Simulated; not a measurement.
# CrAgO2: experiment and calculation

**The experiment to reproduce.**

From “Magneto-elastic coupling and unconventional magnetic ordering in triangular multiferroic AgCrS2”, 2010, arxiv:1009.2616, for a bulk crystal of CrAgO2: lattice constant a 2.9843 ± 0.0004 Å.

The results are compared with them further down.

Level of theory: DFT PBE, scalar-relativistic, plane waves, PAW.

Cutoff 420 eV; k points 12×12×12 on the computed 4-atom cell (Γ-centred); Gaussian smearing, width 0.02 eV; collinear spin from starting moments 2.64 0 0 0 μB.

Relaxed structure, symmetry kept:

```
CELL_PARAMETERS angstrom
1.50841 0.87088 6.23501
-1.50841 0.87088 6.23501
0.00000 -1.74176 6.23501
ATOMIC_POSITIONS crystal
Cr 0.50000 0.50000 0.50000
Ag 0.00000 0.00000 0.00000
O 0.11379 0.11379 0.11379
O 0.88621 0.88621 0.88621
```

| Item | Value |
| --- | --- |
| Space group | R-3m (No. 166) |
| Volume per atom | 12.29 Å³ |
| Formation energy from the elements' standard states (uncorrected) | -1.328 eV/atom |
| Kohn–Sham band gap | 0.39 eV, indirect from (-0.010, 0.359, -0.375) to Γ |
| Löwdin character of the top 1 eV of the valence band | Cr 3d 77 %, O 2p 15 % |
| Löwdin character of the lowest 1 eV of the conduction band | Cr 3d 29 %, Ag 5s 28 %, O 2p 16 %, Ag 4d 11 %, O 2s 8 %, unprojected 7 % (semilocal functionals without a Hubbard U place empty 3d levels too low) |
| Electron masses at the edge by Cartesian direction of the standard setting (m_e; degenerate bands sorted by energy; no spin-orbit coupling) | x: 1.5; y: 1.5; z: 0.25 |
| Hole masses at the edge by Cartesian direction of the standard setting (m_e; degenerate bands sorted by energy; no spin-orbit coupling) | x: 2.8; y: 2.4; z: 4.7 |
| Bader charges (e) | Cr (1 in the cell) 1.75, Ag (1 in the cell) 0.47, O (2 in the cell) -1.11 |
| Total moment | 3.00 μB per cell |
| Site moments (μB; atoms counted from 1 over the whole cell) | Cr (atom 1) 2.40 |

Only this magnetic start was tried.

Measured lattice constant a of CrAgO2: 2.9843 Å (quoted in the paper above). This calculation gives 3.017 Å (+1.1 %). The calculation is for 0 K without zero-point motion. The calculated magnetic order may not be the real one, and cell, gap and energy hang on it, so these differences aren't the functional's alone.

Run times: 6 of the runs behind this took 4.6 s to 2 min of wall time each (median 38 s), on one thread of Arm Neoverse N1 or Intel Xeon Platinum 8259CL (Skylake/Cascade Lake), where recorded. Launch command of the longest: `dft run input.yaml --threads 1 --pin off --max-ram 2560MiB --backend cpu --events-out ev --progress --plain --runs-dir out`. Some hosts were shared, and the program was a development build.
